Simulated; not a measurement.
# LiBiPd2O4: a short molecular-dynamics run

Aim: set LiBiPd2O4 (a database structure, 16 atoms, not relaxed) in motion for 20 steps of 3 fs at constant energy, with velocities drawn for 900 K, and see how temperature, energy and positions respond.

All numbers below are computed with an electronic-structure code (DFT PBE, plane waves, PAW, scalar-relativistic, no spin polarisation).

## Step 1: The starting structure

The cell holds 16 atoms (Bi2Li2O8Pd4): a = 6.964 Å, b = 6.964 Å, c = 4.389 Å, α = 90.00°, β = 90.00°, γ = 90.00°.

Coordinates:

```cif
data_structure
_symmetry_space_group_name_H-M 'P 1'
_symmetry_Int_Tables_number 1
_cell_length_a 6.9642
_cell_length_b 6.9642
_cell_length_c 4.3893
_cell_angle_alpha 90.000
_cell_angle_beta 90.000
_cell_angle_gamma 90.000
_cell_volume 212.88
loop_
_atom_site_label
_atom_site_type_symbol
_atom_site_fract_x
_atom_site_fract_y
_atom_site_fract_z
_atom_site_occupancy
Bi1 Bi 0.25000 0.25000 0.49560 1
Bi2 Bi 0.75000 0.75000 0.50440 1
Pd1 Pd 0.00000 0.00000 0.00000 1
Pd2 Pd 0.50000 0.00000 0.00000 1
Pd3 Pd 0.50000 0.50000 0.00000 1
Pd4 Pd 0.00000 0.50000 0.00000 1
O1 O 0.25000 0.97780 0.23500 1
O2 O 0.52220 0.25000 0.23500 1
O3 O 0.25000 0.52220 0.23500 1
O4 O 0.97780 0.25000 0.23500 1
O5 O 0.75000 0.02220 0.76500 1
O6 O 0.02220 0.75000 0.76500 1
O7 O 0.75000 0.47780 0.76500 1
O8 O 0.47780 0.75000 0.76500 1
Li1 Li 0.75000 0.25000 0.50000 1
Li2 Li 0.25000 0.75000 0.50000 1
```

## Step 2: The run

The input, input.yaml:

```yaml
crystal:
  lattice:
    - [6.964155, 0.0, 0.0]
    - [0.0, 6.964155, 0.0]
    - [0.0, 0.0, 4.389265]
  atoms:
    - { symbol: Bi, position: [0.25, 0.25, 0.4956] }
    - { symbol: Bi, position: [0.75, 0.75, 0.5044] }
    - { symbol: Pd, position: [0.0, 0.0, 0.0] }
    - { symbol: Pd, position: [0.5, 0.0, 0.0] }
    - { symbol: Pd, position: [0.5, 0.5, 0.0] }
    - { symbol: Pd, position: [0.0, 0.5, 0.0] }
    - { symbol: O, position: [0.25, 0.9778, 0.235] }
    - { symbol: O, position: [0.5222, 0.25, 0.235] }
    - { symbol: O, position: [0.25, 0.5222, 0.235] }
    - { symbol: O, position: [0.9778, 0.25, 0.235] }
    - { symbol: O, position: [0.75, 0.0222, 0.765] }
    - { symbol: O, position: [0.0222, 0.75, 0.765] }
    - { symbol: O, position: [0.75, 0.4778, 0.765] }
    - { symbol: O, position: [0.4778, 0.75, 0.765] }
    - { symbol: Li, position: [0.75, 0.25, 0.5] }
    - { symbol: Li, position: [0.25, 0.75, 0.5] }
kpoints:
  mp_grid: { grid: [2, 2, 3] }
magnetization:
  spin_polarized: false
scf:
  occupations: { method: gaussian, width: 0.1 }
hamiltonian:
  pseudopotentials: { kind: paw }
  xc: pbe
basis:
  ecutwfc: 420
md:
  timestep: 3.0
  n_steps: 20
  ensemble: nve
  temperature: 900.0
  initial_velocities: maxwell_boltzmann
  seed: 305472
```

Run with:

```bash
> dft run input.yaml --threads 2 --pin off --max-ram 2560MiB --backend cpu --events-out ev --progress --plain --runs-dir out
```

Standard output, cut to the lines that bear on the results:

```text
Warning: md: disabling space-group detection — thermal motion breaks the input geometry's symmetry, so no spatial operation reduces the k-mesh or symmetrises the density; time reversal is kept, so that k and −k are solved as one point where they differ and the mesh holds both, and exact [...]
Warning: RAYON_NUM_THREADS=2 ignored (pool sized by the plan → 2); use --threads N
[...]
Pseudopotentials: kind: paw
Pseudopotential: Bi, paw, valence charge 15, recommended cutoff 420 eV (normal), Bi.paw
Pseudopotential: Pd, paw, valence charge 18, recommended cutoff 420 eV (normal), Pd.paw
Pseudopotential: O, paw, valence charge 6, recommended cutoff 420 eV (normal), O.paw
Pseudopotential: Li, paw, valence charge 3, recommended cutoff 420 eV (normal), Li.paw
Functional definition: PBE
[...]
Crystal: 16 atoms, lattice volume = 212.877 Å³
Basis set: ecut = 420 eV, 4147 PW (Γ), exchange–correlation on 96×96×60 points (8 copies of the dense FFT grid, shifted against one another)
Bands: 94, of which v1, the nominal top of the filled ones, is band 78 counted from 1 (77 counted from 0)
Symmetry: 1 space group operations
k-points: 8 of 12 (time reversal used)
[...]
SCF iter   1: F=—  HF=-57630.061307 eV  |F-HF|=—  |Δ(HF+E_count)|=         —  Δρ=1.72e-3  dr2=1.71e-3  ethr=1.77e-3  ⟨swp⟩=5.8  Hψ=2783  notcnv=0  defer=11
[...]
md step     0: t =     0.00 fs  T =   900.0 K  F+E_penalty+E_count = -57630.06814047 eV  E_kin = 1.745010 eV  conserved = -57628.32313048 eV  (10 SCF iters)
[...]
md step     5: t =    15.00 fs  T =   270.6 K  F+E_penalty+E_count = -57628.82657004 eV  E_kin = 0.524733 eV  conserved = -57628.30183697 eV  (7 SCF iters)
[...]
md step    10: t =    30.00 fs  T =   504.0 K  F+E_penalty+E_count = -57629.29281042 eV  E_kin = 0.977192 eV  conserved = -57628.31561829 eV  (11 SCF iters)
[...]
md step    15: t =    45.00 fs  T =   399.6 K  F+E_penalty+E_count = -57629.08474213 eV  E_kin = 0.774790 eV  conserved = -57628.30995176 eV  (6 SCF iters)
[...]
md step    19: t =    57.00 fs  T =   401.7 K  F+E_penalty+E_count = -57629.08819123 eV  E_kin = 0.778776 eV  conserved = -57628.30941514 eV  (6 SCF iters)
[...]
md step    20: t =    60.00 fs  T =   463.9 K  F+E_penalty+E_count = -57629.21077502 eV  E_kin = 0.899368 eV  conserved = -57628.31140720 eV  (10 SCF iters)
SCF converged after 10 iterations
Free energy (F): -57629.210775 eV
[...]
E sigma→0 (E₀):  -57629.210775 eV
Entropy (-TS):   -0.000000 eV (-0.000 meV/atom)
Fermi energy:    10.684217 eV
[...]
--- Forces (eV/Å), atoms counted from 1 ---
  atom   1  Bi    -0.08101108     0.84841112     0.08366648
  atom   2  Bi     0.80970243    -0.49763387    -1.19768135
  atom   3  Pd     0.64532434     0.19128302     0.77229060
  atom   4  Pd     0.35434346     0.07007536    -1.19008031
  atom   5  Pd     0.46759748    -1.57815628    -0.07721674
  atom   6  Pd     0.09097735     0.26663820    -1.03175169
  atom   7  O     -0.31108536    -1.02645372    -0.21757447
  atom   8  O     -0.19290815    -0.87771417    -0.50872747
[...]
--- MD trajectory: 20 steps, t = 0.0 → 60.0 fs ---
  final state: T = 463.9 K   F+E_penalty+E_count = -57629.21077502 eV   E_kin = 0.899368 eV
  conserved energy: peak-to-peak 2.129e-2 eV (1.331e-3 eV/atom) over 60.0 fs
```

Wall time 1.9 min (2 threads of Arm Neoverse V2, shared host); peak memory 0.66 GiB.

## Step 3: What the atoms did

The trajectory, step by step (energies from step 0); msd is the mean square displacement from the start, the centre of mass held:

| time (fs) | T (K) | potential energy change (meV/atom) | total energy change (meV/atom) | msd Li (Å²) | msd O (Å²) | msd Pd (Å²) | msd Bi (Å²) |
| --- | --- | --- | --- | --- | --- | --- | --- |
| 0.0 | 900 | 0.0 | 0.00 | 0.000 | 0.000 | 0.000 | 0.000 |
| 3.0 | 858 | 5.2 | 0.03 | 0.004 | 0.001 | 0.000 | 0.000 |
| 6.0 | 732 | 20.6 | 0.27 | 0.014 | 0.004 | 0.001 | 0.000 |
| 9.0 | 557 | 42.2 | 0.69 | 0.028 | 0.009 | 0.002 | 0.000 |
| 12.0 | 386 | 63.4 | 1.12 | 0.043 | 0.013 | 0.003 | 0.001 |
| 15.0 | 271 | 77.6 | 1.33 | 0.056 | 0.016 | 0.004 | 0.001 |
| 18.0 | 238 | 81.4 | 1.23 | 0.063 | 0.017 | 0.005 | 0.001 |
| 21.0 | 278 | 76.3 | 0.95 | 0.063 | 0.017 | 0.006 | 0.002 |
| 24.0 | 357 | 66.5 | 0.70 | 0.057 | 0.016 | 0.008 | 0.002 |
| 27.0 | 440 | 56.3 | 0.54 | 0.047 | 0.014 | 0.008 | 0.003 |
| 30.0 | 504 | 48.5 | 0.47 | 0.034 | 0.013 | 0.009 | 0.004 |
| 33.0 | 538 | 44.3 | 0.45 | 0.023 | 0.013 | 0.010 | 0.004 |
| 36.0 | 538 | 44.3 | 0.48 | 0.013 | 0.014 | 0.010 | 0.005 |
| 39.0 | 507 | 48.2 | 0.56 | 0.008 | 0.016 | 0.010 | 0.005 |
| 42.0 | 455 | 54.6 | 0.69 | 0.009 | 0.018 | 0.010 | 0.006 |
| 45.0 | 400 | 61.5 | 0.82 | 0.016 | 0.020 | 0.010 | 0.007 |
| 48.0 | 357 | 66.7 | 0.93 | 0.027 | 0.021 | 0.009 | 0.007 |
| 51.0 | 341 | 68.7 | 0.97 | 0.041 | 0.021 | 0.009 | 0.008 |
| 54.0 | 357 | 66.8 | 0.95 | 0.054 | 0.019 | 0.008 | 0.009 |
| 57.0 | 402 | 61.2 | 0.86 | 0.065 | 0.017 | 0.008 | 0.009 |
| 60.0 | 464 | 53.6 | 0.73 | 0.071 | 0.014 | 0.007 | 0.010 |

time (fs), T (K) and a bar:
```
      0.0        900 ##############################
      3.0        858 ############################
      6.0        732 ######################
      9.0        557 ##############
     12.0        386 #######
     15.0        271 #
     18.0        238 
     21.0        278 ##
     24.0        357 #####
     27.0        440 #########
     30.0        504 ############
     33.0        538 ##############
     36.0        538 ##############
     39.0        507 ############
     42.0        455 ##########
     45.0        400 #######
     48.0        357 #####
     51.0        341 #####
     54.0        357 #####
     57.0        402 #######
     60.0        464 ##########
```

## Step 4: Snapshots as a file

Extended XYZ, with forces in eV/Å:

```xyz
16
Lattice="6.964 0.000 0.000 0.000 6.964 0.000 0.000 0.000 4.389" Properties=species:S:1:pos:R:3:forces:R:3 pbc="T T T" time_fs=9.0 T=557 dE=0.6757
Bi    1.748    1.729    2.196   -0.143   -0.084    0.182
Bi    5.226    5.217    2.223   -0.632    0.384   -1.194
Pd   -0.023   -0.012   -0.039    0.392    0.396    0.581
Pd    3.506    0.012    0.005   -1.543   -0.407    0.680
Pd    3.520    3.503   -0.030   -1.075   -0.008    0.880
Pd   -0.031    3.480    0.002    2.171    0.896    0.499
O     1.677    6.774    1.018    0.692    0.278   -0.340
O     3.644    1.691    1.005    0.454    1.164    0.528
O     1.739    3.597    1.055    0.062    0.590   -0.650
O     6.799    1.763    0.899   -0.339   -0.849    1.368
O     5.194    0.154    3.449    0.550    0.384   -1.339
O     0.138    5.222    3.337   -0.015   -0.051    0.731
O     5.297    3.386    3.435   -1.682   -0.817   -1.308
O     3.277    5.341    3.344    0.088   -1.475   -0.083
Li    5.226    1.736    2.248    0.023    0.028   -0.173
Li    1.539    5.330    2.228    0.995   -0.429   -0.363
16
Lattice="6.964 0.000 0.000 0.000 6.964 0.000 0.000 0.000 4.389" Properties=species:S:1:pos:R:3:forces:R:3 pbc="T T T" time_fs=21.0 T=278 dE=1.2209
Bi    1.756    1.713    2.225   -0.128    0.097   -0.682
Bi    5.226    5.211    2.227   -1.031    0.660   -1.385
Pd   -0.047   -0.023   -0.084    1.097    0.790    1.278
Pd    3.521    0.022    0.020   -1.939   -0.429    0.599
Pd    3.557    3.530   -0.059   -2.467   -0.171    1.626
Pd   -0.047    3.487    0.010    2.201    0.446    0.519
O     1.645    6.750    0.977    0.975    0.750   -0.162
O     3.686    1.710    1.010    0.172    1.060    0.684
O     1.741    3.585    1.040    0.016    0.390   -0.536
O     6.762    1.732    0.827   -0.041   -0.417    1.893
O     5.193    0.181    3.466    0.138    0.129   -1.894
O     0.114    5.215    3.363   -0.018   -0.170    0.422
O     5.275    3.404    3.437   -0.858   -0.898   -1.599
O     3.220    5.389    3.319    0.617   -1.616   -0.085
Li    5.234    1.735    2.288    0.010    0.060   -0.333
Li    1.447    5.397    2.209    1.256   -0.681   -0.346
16
Lattice="6.964 0.000 0.000 0.000 6.964 0.000 0.000 0.000 4.389" Properties=species:S:1:pos:R:3:forces:R:3 pbc="T T T" time_fs=30.0 T=504 dE=0.7753
Bi    1.761    1.701    2.244   -0.151    0.325   -0.952
Bi    5.221    5.209    2.225   -0.812    0.722   -1.607
Pd   -0.057   -0.025   -0.107    1.205    1.083    1.463
Pd    3.515    0.027    0.036   -0.805   -0.043   -0.330
Pd    3.564    3.549   -0.068   -2.949   -0.439    1.726
Pd   -0.041    3.497    0.020    0.458   -0.925    0.095
O     1.674    6.772    0.937    0.553    0.562    0.317
O     3.728    1.784    1.052   -0.283   -0.016    0.018
O     1.744    3.600    0.999    0.046    0.198    0.048
O     6.731    1.683    0.877    0.353    0.666    1.129
O     5.203    0.210    3.377   -0.434   -0.269   -0.648
O     0.095    5.201    3.407    0.457   -0.047   -0.668
O     5.203    3.366    3.350    1.030   -0.614   -0.432
O     3.209    5.334    3.295    0.729   -0.647    0.230
Li    5.241    1.742    2.275    0.046    0.089   -0.418
Li    1.540    5.362    2.148    0.556   -0.646    0.030
16
Lattice="6.964 0.000 0.000 0.000 6.964 0.000 0.000 0.000 4.389" Properties=species:S:1:pos:R:3:forces:R:3 pbc="T T T" time_fs=39.0 T=507 dE=0.7710
Bi    1.766    1.690    2.260   -0.188    0.492   -0.890
Bi    5.214    5.210    2.216   -0.334    0.426   -1.719
Pd   -0.059   -0.019   -0.120    0.870    1.218    1.341
Pd    3.504    0.031    0.049    0.481    0.283   -1.320
Pd    3.551    3.564   -0.065   -1.848   -1.172    1.159
Pd   -0.030    3.500    0.031   -0.486   -1.546   -0.177
O     1.727    6.819    0.913   -0.346    0.043    0.894
O     3.756    1.859    1.094   -0.772   -0.765   -0.635
O     1.749    3.625    0.959    0.085    0.036    0.637
O     6.717    1.662    0.981    0.772    0.891   -0.065
O     5.195    0.225    3.258   -0.257   -0.514    0.895
O     0.096    5.185    3.421    0.551    0.201   -1.160
O     5.174    3.301    3.243    1.017    0.129    0.986
O     3.232    5.249    3.282    0.438    0.515    0.297
Li    5.254    1.757    2.218    0.052   -0.026   -0.310
Li    1.696    5.257    2.086   -0.037   -0.208    0.067
16
Lattice="6.964 0.000 0.000 0.000 6.964 0.000 0.000 0.000 4.389" Properties=species:S:1:pos:R:3:forces:R:3 pbc="T T T" time_fs=51.0 T=341 dE=1.0998
Bi    1.771    1.679    2.276   -0.173    0.672   -0.398
Bi    5.202    5.214    2.195    0.389   -0.236   -1.617
Pd   -0.051    0.002   -0.122    0.597    0.739    0.991
Pd    3.495    0.040    0.052    1.083    0.375   -1.715
Pd    3.515    3.570   -0.048   -0.078   -2.075    0.452
Pd   -0.022    3.487    0.044   -0.533   -0.812   -0.715
O     1.769    6.882    0.946   -0.902   -0.645    0.716
O     3.735    1.901    1.102   -0.802   -1.068   -0.880
O     1.760    3.658    0.954   -0.196   -0.408    0.585
O     6.758    1.697    1.105    0.894    0.410   -1.295
O     5.169    0.211    3.169    0.188   -0.163    1.695
O     0.137    5.179    3.359    0.278    0.255   -0.476
O     5.205    3.230    3.180    0.232    0.941    1.887
O     3.292    5.180    3.285   -0.161    1.509    0.196
Li    5.273    1.768    2.097   -0.260   -0.211    0.228
Li    1.891    5.097    2.021   -0.555    0.718    0.345
16
Lattice="6.964 0.000 0.000 0.000 6.964 0.000 0.000 0.000 4.389" Properties=species:S:1:pos:R:3:forces:R:3 pbc="T T T" time_fs=60.0 T=464 dE=0.8574
Bi    1.774    1.673    2.286   -0.081    0.848    0.084
Bi    5.195    5.215    2.172    0.810   -0.498   -1.198
Pd   -0.039    0.024   -0.114    0.645    0.191    0.772
Pd    3.497    0.049    0.040    0.354    0.070   -1.190
Pd    3.486    3.558   -0.030    0.468   -1.578   -0.077
Pd   -0.020    3.470    0.048    0.091    0.267   -1.032
O     1.753    6.895    1.011   -0.311   -1.026   -0.218
O     3.675    1.873    1.059   -0.193   -0.878   -0.509
O     1.759    3.662    0.983   -0.379   -0.554    0.191
O     6.836    1.749    1.133   -0.105   -0.133   -1.246
O     5.158    0.189    3.193    0.448    0.241    1.265
O     0.185    5.189    3.282   -0.142    0.185    0.357
O     5.245    3.224    3.234   -0.309    0.776    1.312
O     3.330    5.207    3.300   -0.364    1.053    0.503
Li    5.260    1.752    2.029   -0.208   -0.042    0.455
Li    1.970    5.058    2.013   -0.725    1.078    0.530
```

## Step 5: What came out

| quantity | value |
| --- | --- |
| length | 20 steps of 3 fs |
| temperature, first and last step | 900 and 464 K |
| temperature, second half | mean 442 K, from 341 to 538 K |
| potential energy, second half | +56 meV/atom from the start |
| largest change of the total energy | 1.33 meV/atom |
| mean square displacement, second half | Li 0.033, O 0.017, Pd 0.009, Bi 0.007 Å² |

What this shows: The temperature starts at 900 K and averages 442 K in the second half, where it ranges from 341 to 538 K. The total energy strays from its start by at most 1.33 meV/atom, 2.3 % of the mean kinetic energy, fair for a step of 3 fs. No atom gets farther than 0.34 Å from its start, with the drift of the whole removed, against a typical distance of 2.0 Å between sites at the start. 60 fs on 16 atoms is far too short and small for converged averages. The k-mesh is coarse for this cell.
